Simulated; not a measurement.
CdCo2O4 (Fd-3m) from a database of computed structures at its r2SCAN geometry, run in a PAW code at 2 levels of theory. Calculated for a static, non-magnetic cell.

The HSE06 input:
```yaml
crystal:
  lattice:
    - [0.0, 4.1720764817, 4.1720764817]
    - [4.1720764817, 0.0, 4.1720764817]
    - [4.1720764817, 4.1720764817, 0.0]
  atoms:
    - { symbol: Cd, position: [0.75, 0.75, 0.75] }
    - { symbol: Cd, position: [0.5, 0.5, 0.5] }
    - { symbol: Co, position: [0.125, 0.625, 0.125] }
    - { symbol: Co, position: [0.625, 0.125, 0.125] }
    - { symbol: Co, position: [0.125, 0.125, 0.125] }
    - { symbol: Co, position: [0.125, 0.125, 0.625] }
    - { symbol: O, position: [0.8960240951, 0.8960240951, 0.8960240951] }
    - { symbol: O, position: [0.3539759049, 0.3539759049, 0.9380722852] }
    - { symbol: O, position: [0.3119277148, 0.8960240951, 0.8960240951] }
    - { symbol: O, position: [0.8960240951, 0.3119277148, 0.8960240951] }
    - { symbol: O, position: [0.3539759049, 0.3539759049, 0.3539759049] }
    - { symbol: O, position: [0.8960240951, 0.8960240951, 0.3119277148] }
    - { symbol: O, position: [0.9380722852, 0.3539759049, 0.3539759049] }
    - { symbol: O, position: [0.3539759049, 0.9380722852, 0.3539759049] }
kpoints:
  mp_grid: { grid: [4, 4, 4] }
  band_path:
    path:
      - [0.0, 0.0, 0.0]
      - [0.5, 0.0, 0.5]
      - [0.625, 0.25, 0.625]
      - [0.375, 0.375, 0.75]
      - [0.5, 0.5, 0.5]
      - [0.5, 0.25, 0.75]
      - [0.0, 0.416667, -0.416667]
      - [0.0, 0.4375, 0.4375]
      - [0.45, 0.0, 0.45]
    npoints: 1
hamiltonian:
  xc: hse06
scf:
  occupations: { method: fixed }
  n_extra_bands: 7
output:
  forces: true
  stress: true
  eigenvalues: true
```

Main results, then, where recorded, the levels near the gap in eV from the Fermi energy (columns number the bands from 0), one row a point of the path (Γ, X, U, K, L, W, X–U (0.67), Γ–X (0.88), Γ–X (0.90)):
```
Crystal: 14 atoms, lattice volume = 145.240 Å³
Symmetry: 48 space group operations
Space group: Fd-3m (ITA 227)
```
```
Basis set: ecut = 420 eV, 2741 PW (Γ)
k-points: 8 of 64
Exchange kernel: α = 0.2500, screened, ω = 0.2079 Å⁻¹, Wigner–Seitz truncation, v(0) = 1046.5523 eV·Å³, q-mesh 4×4×4
hybrid outer 1: dexx = +7.369e-1 eV, tail = 2.23e-3 eV
hybrid outer 2: dexx = +7.437e-4 eV, tail = 3.96e-6 eV, Δε = 2.03e-2 eV, ΔF = 9.53e-3 eV/Å
hybrid outer 3: dexx = +1.739e-6 eV, tail = 1.00e-8 eV, Δε = 9.98e-4 eV, ΔF = 2.13e-4 eV/Å
hybrid SCF converged: 3 outer / 21 inner (+5 warm-up)
Free energy (F): -41548.187834 eV
Fermi energy:    10.231867 eV
--- Forces (eV/Å), atoms counted from 1 ---
  atom   1  Cd      0.00000      0.00000      0.00000
  atom   2  Cd      0.00000      0.00000      0.00000
  atom   3  Co      0.00000      0.00000      0.00000
  atom   4  Co      0.00000      0.00000      0.00000
  atom   5  Co      0.00000      0.00000      0.00000
  atom   6  Co      0.00000      0.00000      0.00000
  atom   7  O       0.01911      0.01911      0.01911
  atom   8  O       0.01911      0.01911    -0.01911
  atom   9  O       0.01911    -0.01911    -0.01911
  atom  10  O     -0.01911      0.01911    -0.01911
  atom  11  O     -0.01911    -0.01911    -0.01911
  atom  12  O     -0.01911    -0.01911      0.01911
  atom  13  O     -0.01911      0.01911      0.01911
  atom  14  O       0.01911    -0.01911      0.01911
--- Stress (GPa, compression-positive) ---
       -1.520761       0.000000       0.000000
        0.000000      -1.520761       0.000000
        0.000000       0.000000      -1.520761
  P = ⅓ Tr σ = -1.5208 GPa (-15.208 kbar)
```
```tsv
band_73	band_74	band_75	band_76	band_77	band_78	band_79	band_80
-0.676	-0.676	-0.384	-0.384	-0.384	4.668	4.736	4.736
-0.349	-0.216	-0.216	-0.201	-0.201	3.757	3.757	4.454
-0.540	-0.334	-0.233	-0.132	-0.048	4.024	4.062	4.510
-0.540	-0.334	-0.233	-0.132	-0.048	4.024	4.062	4.510
-0.522	-0.512	-0.205	-0.203	-0.203	4.419	4.588	4.588
-0.668	-0.175	-0.175	-0.119	-0.119	4.124	4.124	4.423
-0.481	-0.269	-0.212	-0.141	-0.104	3.888	3.905	4.484
-0.368	-0.331	-0.331	-0.114	-0.114	3.745	3.862	4.484
-0.361	-0.305	-0.305	-0.130	-0.130	3.740	3.834	4.473
```

HSE06 gives an indirect gap of 3.74 eV, from K–Γ (0.33 of the way from K) to Γ–X (0.90 of the way from Γ); the least direct gap is 3.86 eV at Γ–X (0.88 of the way from Γ).

PBE0. Against the first input these blocks differ (the band path and keys that only write files left aside):
```yaml
hamiltonian:
  xc: pbe0
```

```
Basis set: ecut = 420 eV, 2741 PW (Γ)
k-points: 8 of 64
Exchange kernel: α = 0.2500, full range, Wigner–Seitz truncation, v(0) = 15325.8053 eV·Å³, q-mesh 4×4×4
hybrid outer 1: dexx = +1.000e0 eV, tail = 2.17e-3 eV
hybrid outer 2: dexx = +2.740e-4 eV, tail = 2.64e-6 eV, Δε = 1.11e-2 eV, ΔF = 6.91e-3 eV/Å
hybrid outer 3: dexx = +7.089e-7 eV, tail = 1.02e-8 eV, Δε = 5.99e-4 eV, ΔF = 1.28e-4 eV/Å
hybrid SCF converged: 3 outer / 22 inner (+5 warm-up)
Free energy (F): -41548.283807 eV
Fermi energy:    9.825894 eV
--- Forces (eV/Å), atoms counted from 1 ---
  atom   1  Cd      0.00000      0.00000      0.00000
  atom   2  Cd      0.00000      0.00000      0.00000
  atom   3  Co      0.00000      0.00000      0.00000
  atom   4  Co      0.00000      0.00000      0.00000
  atom   5  Co      0.00000      0.00000      0.00000
  atom   6  Co      0.00000      0.00000      0.00000
  atom   7  O       0.01849      0.01849      0.01849
  atom   8  O       0.01849      0.01849    -0.01849
  atom   9  O       0.01849    -0.01849    -0.01849
  atom  10  O     -0.01849      0.01849    -0.01849
  atom  11  O     -0.01849    -0.01849    -0.01849
  atom  12  O     -0.01849    -0.01849      0.01849
  atom  13  O     -0.01849      0.01849      0.01849
  atom  14  O       0.01849    -0.01849      0.01849
--- Stress (GPa, compression-positive) ---
       -1.642630       0.000000       0.000000
        0.000000      -1.642630       0.000000
        0.000000       0.000000      -1.642630
  P = ⅓ Tr σ = -1.6426 GPa (-16.426 kbar)
```
```tsv
band_73	band_74	band_75	band_76	band_77	band_78	band_79	band_80
-0.696	-0.696	-0.366	-0.366	-0.366	5.416	5.530	5.530
-0.361	-0.227	-0.227	-0.200	-0.200	4.519	4.519	5.233
-0.554	-0.346	-0.232	-0.139	-0.054	4.795	4.833	5.291
-0.554	-0.346	-0.232	-0.139	-0.054	4.795	4.833	5.291
-0.521	-0.521	-0.222	-0.203	-0.203	5.209	5.374	5.374
-0.685	-0.183	-0.183	-0.123	-0.123	4.896	4.896	5.204
-0.492	-0.281	-0.211	-0.146	-0.112	4.654	4.672	5.265
-0.381	-0.340	-0.340	-0.116	-0.116	4.509	4.625	5.265
-0.373	-0.313	-0.313	-0.133	-0.133	4.504	4.597	5.254
```

PBE0 gives an indirect gap of 4.50 eV, from K–Γ (0.33 of the way from K) to Γ–X (0.90 of the way from Γ); the least direct gap is 4.63 eV at Γ–X (0.88 of the way from Γ). The mean pressure is -1.6 GPa (compression positive), so PBE0 would shrink the cell's volume. (The program warns that its thresholds are loose for a hybrid's stress.)

Totals of different functionals can't be compared.

Spin-orbit coupling is left out.

The meshes of the hybrids are coarse, so their gaps aren't converged to the digits shown.

Wall-clock times with 14 atoms in the input: PBE band structure, 10 s; PBE relaxation, 12 s; r2SCAN relaxation, 28 s; HSE06 single point, 1.8 min; PBE0 single point, 1.8 min. They ran on one NVIDIA H100 GPU, with 2 threads of AMD EPYC 7R13 (Zen 3). This isn't a like-for-like benchmark. The hosts were shared, so the times are rough. The program was a development build.
